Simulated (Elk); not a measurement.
Runs of Elk 11.2.3 (patched build) on HfZrC2. Symmetry: P4/mmm, No. 123, tetragonal system. The conventional cell has a = 3.306 Å, b = 3.306 Å, c = 4.668 Å, α = 90.00°, β = 90.00°, γ = 90.00°. Around Hf (site symmetry 4/mmm) lie 6 C at 2.33 to 2.34 Å. Zr (site symmetry 4/mmm) is surrounded by 6 C at 2.33 to 2.34 Å. C (site symmetry 4/mmm) has 2 Zr at 2.33 Å and 4 Hf at 2.34 Å as nearest neighbours. C (site symmetry 4/mmm) has 2 Hf at 2.33 Å and 4 Zr at 2.34 Å as nearest neighbours. The cell comes from a database or a generator and needn't be the stable form of this composition.

```tsv
level	V0 of scaled cells (Å³/atom)	B0 (GPa)
PBE+D4	12.62	231
PBE	12.82	(b)
PBE+D3(BJ)	(a)	235
PBE+D3	12.58	235
```

Alike in all rows: task equation of state; potentials or basis APW+lo converged; no spin polarisation; cell as given; k mesh 5 × 5 × 4; smearing fermi-dirac 0.05 eV; rgkmax 10; the mesh is coarse, so values aren't converged.

**Question.** Estimate the missing entries.

**Answer.** (a) 12.54; (b) 225.

Caveats: all runs use coarse meshes; the cell was scaled at fixed shape and fractional positions, which overstates the stiffness of a crystal with free parameters, most of all of layers and chains.

Timing: the PBE+D4 equation of state behind this (4 atoms in its input) took 16 min of wall time on 4 threads of Arm Neoverse V1. The host was shared, so the time is rough.
